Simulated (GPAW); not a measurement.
A run of GPAW 26.7.0 is set up as follows.

File run.py:

```python
from ase.io import read
from gpaw import PW
from gpaw.dft import DFT

atoms = read('Te2Pd.cif')

dft = DFT(atoms,
          mode=PW(600),
          xc='PBE',
          kpts={'size': (8, 8, 5), 'gamma': True},
          occupations={'name': 'fermi-dirac', 'width': 0.05},
          nbands=26,
          convergence={'density': 1e-05, 'energy': 1e-05},
          maxiter=150,
          txt='gpaw.txt')
print(f'Energy: {dft.calculate_energy():.6f} eV')
print('Forces (eV/A):')
print(dft.calculate_forces().round(4))
print('Stress (eV/A^3):', dft.calculate_stress().round(6))
dft.write_gpw_file('gs.gpw')
```

The input Te2Pd.cif:

```cif
data_Te2Pd
_cell_length_a 4.03650000
_cell_length_b 4.03650000
_cell_length_c 5.12620000
_cell_angle_alpha 90.00000000
_cell_angle_beta 90.00000000
_cell_angle_gamma 120.00000000
_space_group_name_H-M_alt 'P1'
_space_group_name_Hall 'P 1'
_space_group_IT_number 1
loop_
_space_group_symop_operation_xyz
'x,y,z'
loop_
_atom_site_label
_atom_site_type_symbol
_atom_site_symmetry_multiplicity
_atom_site_Wyckoff_symbol
_atom_site_fract_x
_atom_site_fract_y
_atom_site_fract_z
_atom_site_occupancy
Te1 Te 1 a 0.6666666667 0.3333333333 0.7500000000 1
Te2 Te 1 a 0.3333333333 0.6666666667 0.2500000000 1
Pd1 Pd 1 a 0.0000000000 0.0000000000 0.0000000000 1
```

Potentials or basis: GPAW PAW data sets (gpaw-data 1.2.1), pw.

Run with:

```sh
$ OMP_NUM_THREADS=1 python run.py
```

Task: Estimate the band gap on the k mesh.

Result: None (metal or under the smearing width).

Task: Estimate the pressure.

Result: 6.3 GPa.

Task: What does it give for the largest force?

Result: 0.905 eV/Å.

Forces in eV/Å, atoms in the order of the input:
```
Te   0.000  0.000 -0.905
Te   0.000  0.000  0.905
Pd   0.000  0.000  0.000
```

Caveat: the cell's inner coordinates are idealised or old, which leaves forces on the atoms. The run has no spin-orbit coupling, so splittings on Te are missing.

Run time: a run of the PBE single point behind this (3 atoms in its input) took 52 s of wall time on one thread of Arm Neoverse V1. The host was shared with other jobs.
